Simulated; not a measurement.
**AgI under changes of volume**

One of the cells (33.902 Å³/atom); the others are scaled copies at fixed shape and fractional positions:

```xyz
2
Lattice="0.0000 3.2365 3.2365 3.2365 0.0000 3.2365 3.2365 3.2365 0.0000" Properties=species:S:1:pos:R:3 pbc="T T T"
I     4.8548    4.8548    4.8548
Ag    0.0000    0.0000    0.0000
```

Measurements of this composition are mostly on another form, of space group No. 229.

```yaml
Program: an electronic-structure code
Functional: r2SCAN
Potentials_or_basis: all-electron LAPW, scalar-relativistic
Cutoff: 251 eV (chosen from the basis error)
Basis_error_allowed: 0.001 eV/atom
k_mesh: 7 × 7 × 7
Occupations: fermi-dirac, width 0.05 eV
Spin: no spin polarisation
```

```tsv
volume (Å³/atom)	energy over the lowest point (meV/atom)	pressure (GPa)
31.868	43.21	4.2
32.546	?	?
33.224	15.63	2.3
33.902	7.39	1.6
34.580	2.31	0.9
35.258	0.00	0.2
35.936	0.17	-0.3
```

Q: What does the run at 32.546 Å³/atom give?

A: Energy over the lowest point 27.40 meV/atom; pressure 3.2 GPa.

Worked out: A Birch-Murnaghan fit of order 3 (a polynomial in V^(-2/3)) to the other rows has its minimum at 35.54 Å³/atom with B0 = V·E''(V) = 29 GPa and B' = 5.4. It gives 27.41 meV/atom at 32.546 Å³/atom, against the run's 27.40, and -dE/dV = 3.2 GPa, against 3.2.

Energies are extrapolated to zero smearing.

Time and hardware: 7 timed runs behind this (r2SCAN single point; inputs of 2 atoms) took 15 to 21 s of wall time each (median 16 s), on one thread of Intel Xeon at 2.7 GHz. Launch command: `dft run input.yaml --threads 1 --pin off --max-ram 3072MiB --backend cpu --events-out ev --progress --plain --runs-dir out`. The hosts were shared with other jobs. The program was a development build.
